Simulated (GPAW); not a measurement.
ScGe:

```
CELL_PARAMETERS angstrom
2.00485 -5.05084 0.00000
2.00485 5.05084 0.00000
0.00000 0.00000 3.77495
ATOMIC_POSITIONS crystal
Ge 0.41049 0.58951 0.75000
Ge 0.58951 0.41049 0.25000
Sc 0.13699 0.86301 0.75000
Sc 0.86301 0.13699 0.25000
```

The cell comes from a database or a generator and needn't be the stable form of this composition.

```yaml
Program: GPAW 26.7.0
Task: relaxation of cell and atoms
Functional: RPBE
Potentials_or_basis: the program's PAW data sets (release 1.2.1) made for this functional
Cutoff: 600 eV
Basis: pw
k_mesh: 5 × 5 × 5
Occupations: fermi-dirac, width 0.05 eV
Spin: no spin polarisation
```

At the start: pressure 3.3 GPa; volume 19.11 Å³/atom.

Q: How do energy, volume and symmetry change on relaxing?

A: Over 7 steps the energy falls by 7.5 meV/atom and the volume is 19.84 Å³/atom (+3.8 %); space group Cmcm (No. 63, to 0.05 Å).

The path:
```tsv
step	energy change (eV)	largest force (eV/Å)	pressure (GPa)	volume (Å³)
1	0.0000	0.0691	3.30	76.45
2	-0.0065	0.0569	2.89	76.77
3	-0.0296	0.0550	0.09	79.17
4	-0.0297	0.0485	-0.03	79.29
5	-0.0299	0.0324	-0.12	79.38
6	-0.0300	0.0119	-0.12	79.39
7	-0.0301	0.0187	-0.06	79.34
```

Final structure:
```
Ge Sc
1.0
     2.02663   -5.10681    0.00000
     2.02663    5.10681    0.00000
     0.00000    0.00000    3.83315
Ge Sc
2 2
Direct
  0.40978 0.59022 0.75000
  0.59022 0.40978 0.25000
  0.13577 0.86423 0.75000
  0.86423 0.13577 0.25000
```

Caveat: the real-space grid changes only in steps as the cell moves.

Run time: the RPBE cell relaxation behind this (4 atoms in its input) took 5.8 min of wall time on one thread of Arm Neoverse V2. The host was shared with other jobs.
